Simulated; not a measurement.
NaCuO2 (C2/m) from a database of computed structures, relaxed with r2SCAN. Space group C2/m (No. 12), monoclinic; a = 6.390 Å, b = 2.729 Å, c = 6.076 Å, β = 120.8° in the conventional setting, 11.38 Å³ an atom. Na is surrounded by 6 O at 2.35–2.38 Å; Cu is surrounded by 4 O at 1.83 Å; O is surrounded by 2 Cu at 1.83 Å and 3 Na at 2.35–2.38 Å.

The axes x, y and z are those of this cell:
```xyz
4
Lattice="3.1949 -1.3646 -0.0070 3.1949 1.3646 -0.0070 -3.0976 0.0000 5.2277" Properties=species:S:1:pos:R:3 pbc="T T T"
Na   -1.5488    0.0000    2.6138
Cu    0.0000    0.0000    0.0000
O     2.9267    0.0000    1.1791
O     0.3654    0.0000    4.0346
```

Unstrained: PBE gives an indirect gap of 0.510 eV, from A to k = (-0.139, 0.139, 1/2); the least direct gap is 0.954 eV at k = (-0.167, 0.167, 1/2). The r2SCAN gap is indirect, 0.862 eV (A to k = (-0.138, 0.138, -1/2)), below the direct gap of 1.305 eV at k = (-0.167, 0.167, 1/2). HSE06 gives an indirect gap of 2.520 eV, from A to k = (-0.138, 0.138, -1/2); the least direct gap is 2.864 eV at k = (1/8, -1/8, -1/2). Meshes: PBE 10×10×6, r2SCAN 10×10×6, HSE06 8×8×4. Strains are changes of length per length. After each strain the atoms were relaxed again with r2SCAN within the symmetry that the strain leaves, so tilts or polar shifts that break it weren't tested; points keep the names that they have in the unstrained zone. The values are computed, spin-unpolarised, and not measurements.

(1) Apply uniaxial +2.51 % along x, other directions held. How far does the gap move, against the unstrained cell?

(2) For epitaxial -2.92 % in the xy plane, how far does the free direction move, and what happens to the gap?

Answers

(1) r2SCAN: the gap goes from 0.862 to 0.894 eV (+0.032 eV). HSE06: the gap goes from 2.520 to 2.558 eV (+0.038 eV). The r2SCAN energy rises by 1.7 meV an atom.

(2) The normal strain at zero normal stress is +1.91 %, 0.65 of the in-plane strain with the sign turned. r2SCAN: the gap goes from 0.862 to 0.879 eV (+0.017 eV); the edges go from A → (-0.138, 0.138, -1/2) to A → (-0.135, 0.135, -1/2).

Where an edge lies off the special points, it is a point of the mesh or the k point where a search put PBE's edge or least direct gap, reused for the other functionals, whose own edges may lie a little apart.

Coordinates of k points refer to the reciprocal vectors of the primitive cell of the runs.

The meshes of the hybrids are coarse, so their gaps aren't converged to the digits shown.

Run times: 9 timed runs behind this (inputs of 4 atoms) needed 12 s to 5.6 min of wall time each (median 77 s), on 2 to 4 threads of Arm Neoverse N1. Of these: PBE band structure, 13 s on 2 threads; r2SCAN single point (3 runs), 12 to 30 s each on 2 to 4 threads; PBE relaxation, 77 s on 2 threads; r2SCAN relaxation, 1.8 min on 2 threads; HSE06 single point (2 runs), 2.9 to 5.6 min each on 2 to 4 threads. Launch command of the longest: `dft run input.yaml --threads 2 --pin off --max-ram 2211MiB --backend cpu --events-out ev --progress --plain --runs-dir out`. The times give a sense of scale, and aren't a controlled comparison. The hosts were shared, and the program was a development build.
